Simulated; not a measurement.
# KCl: one cell under several functionals

How much do pressure and electronic structure of KCl hang on the functional? The cell is held and solved under LDA, PBEsol, r²SCAN.

Method: DFT, scalar-relativistic, functionals as named in each step.

## 1. Starting point

Symmetry: Pm-3m, No. 221, cubic system. Conventional cell: a = 3.634 Å, b = 3.634 Å, c = 3.634 Å, α = 90.00°, β = 90.00°, γ = 90.00°. K (site symmetry m-3m) has 8 Cl at 3.15 Å as nearest neighbours. Cl (site symmetry m-3m) is surrounded by 8 K at 3.15 Å.

As a file:

```cif
data_structure
_symmetry_space_group_name_H-M 'Pm-3m'
_symmetry_Int_Tables_number 221
_cell_length_a 3.6340
_cell_length_b 3.6340
_cell_length_c 3.6340
_cell_angle_alpha 90.000
_cell_angle_beta 90.000
_cell_angle_gamma 90.000
_cell_volume 47.99
loop_
_atom_site_label
_atom_site_type_symbol
_atom_site_symmetry_multiplicity
_atom_site_Wyckoff_symbol
_atom_site_fract_x
_atom_site_fract_y
_atom_site_fract_z
_atom_site_occupancy
K1 K 1 a 0.00000 0.00000 0.00000 1
Cl1 Cl 1 b 0.50000 0.50000 0.50000 1
```

The file gives the conventional cell by its symmetry; the runs use the cell typed in the input.

Atoms are numbered in the order of the input: K1, Cl2.

## 2. LDA, LAPW

Input file input.yaml:

```yaml
crystal:
  lattice:
    - [3.634, 0.0, 0.0]
    - [0.0, 3.634, 0.0]
    - [0.0, 0.0, 3.634]
  atoms:
    - { symbol: K, position: [0.0, 0.0, 0.0] }
    - { symbol: Cl, position: [0.5, 0.5, 0.5] }
kpoints:
  mp_grid: { grid: [7, 7, 7] }
  band_path:
    path:
      - [0.0, 0.0, 0.0]
      - [0.0, 0.5, 0.0]
      - [0.5, 0.5, 0.0]
      - [0.0, 0.0, 0.0]
      - [0.5, 0.5, 0.5]
      - [0.0, 0.5, 0.0]
      - [0.5, 0.5, 0.5]
      - [0.5, 0.5, 0.0]
    npoints: 5
scf:
  occupations: { method: fermi_dirac, width: 0.01 }
hamiltonian:
  xc: lda
  pseudopotentials: { kind: all_electron, lapw: { basis_error: 0.001 } }
output:
  forces: true
  stress: true
  eigenvalues: true
```

Run with:

```console
$ dft run input.yaml --threads 1 --pin off --max-ram 2048MiB --backend cpu --events-out ev --progress --plain --runs-dir out
```

## 3. LDA, PAW

input.yaml: that of step 2 with these lines changed.

```diff
@@ -25,3 +25,3 @@
   xc: lda
-  pseudopotentials: { kind: all_electron, lapw: { basis_error: 0.001 } }
+  pseudopotentials: { kind: paw }
 output:
@@ -30 +30,2 @@
   eigenvalues: true
+  efg: { contact_densities: true }
```

## 4. PBEsol, LAPW

input.yaml: that of step 3 with these lines changed.

```diff
@@ -24,4 +24,4 @@
 hamiltonian:
-  xc: lda
-  pseudopotentials: { kind: paw }
+  xc: pbesol
+  pseudopotentials: { kind: all_electron, lapw: { basis_error: 0.001 } }
 output:
@@ -30,2 +30 @@
   eigenvalues: true
-  efg: { contact_densities: true }
```

## 5. PBEsol, PAW

input.yaml: that of step 4 with these lines changed.

```diff
@@ -25,3 +25,3 @@
   xc: pbesol
-  pseudopotentials: { kind: all_electron, lapw: { basis_error: 0.001 } }
+  pseudopotentials: { kind: paw }
 output:
@@ -30 +30,2 @@
   eigenvalues: true
+  efg: { contact_densities: true }
```

## 6. r²SCAN, LAPW

input.yaml: that of step 5 with these lines changed.

```diff
@@ -24,4 +24,4 @@
 hamiltonian:
-  xc: pbesol
-  pseudopotentials: { kind: paw }
+  xc: r2scan
+  pseudopotentials: { kind: all_electron, lapw: { basis_error: 0.001 } }
 output:
@@ -30,2 +30 @@
   eigenvalues: true
-  efg: { contact_densities: true }
```

## 7. r²SCAN, PAW

input.yaml: that of step 6 with these lines changed.

```diff
@@ -25,3 +25,3 @@
   xc: r2scan
-  pseudopotentials: { kind: all_electron, lapw: { basis_error: 0.001 } }
+  pseudopotentials: { kind: paw }
 output:
@@ -30 +30,2 @@
   eigenvalues: true
+  efg: { contact_densities: true }
```

(Steps that only read results are left out.)

Before running it: what results should come out? Wanted: pressure, LDA; pressure, PBEsol; pressure, r²SCAN; gap, LDA; gap, PBEsol; gap, r²SCAN.

The runs gave:

| quantity | value |
| --- | --- |
| pressure, LDA (LAPW) | 0.05 GPa |
| pressure, PBEsol (LAPW) | 2.28 GPa |
| pressure, r²SCAN (LAPW) | 3.30 GPa |
| gap, LDA | 5.13 eV |
| gap, PBEsol | 5.37 eV |
| gap, r²SCAN | 6.40 eV |

What this shows: At the same cell the pressure rises in the order LDA (0.1 GPa) < PBEsol (2.3 GPa) < r²SCAN (3.3 GPa) (LAPW): the lower it is, the smaller the cell that the functional wants. Gaps: LDA 5.13, PBEsol 5.37, r²SCAN 6.40 eV. These are Kohn-Sham gaps; semilocal ones mostly lie below the measured gap. Over the pairs set side by side here (LDA, PBEsol, r²SCAN), PAW stays within 0.02 GPa of LAPW.

Timing: 6 timed runs behind this (inputs of 2 atoms) took 4 to 9 s of wall time each (median 6.3 s), on one thread of Arm Neoverse N1. The hosts were shared with other jobs. The program was a development build.
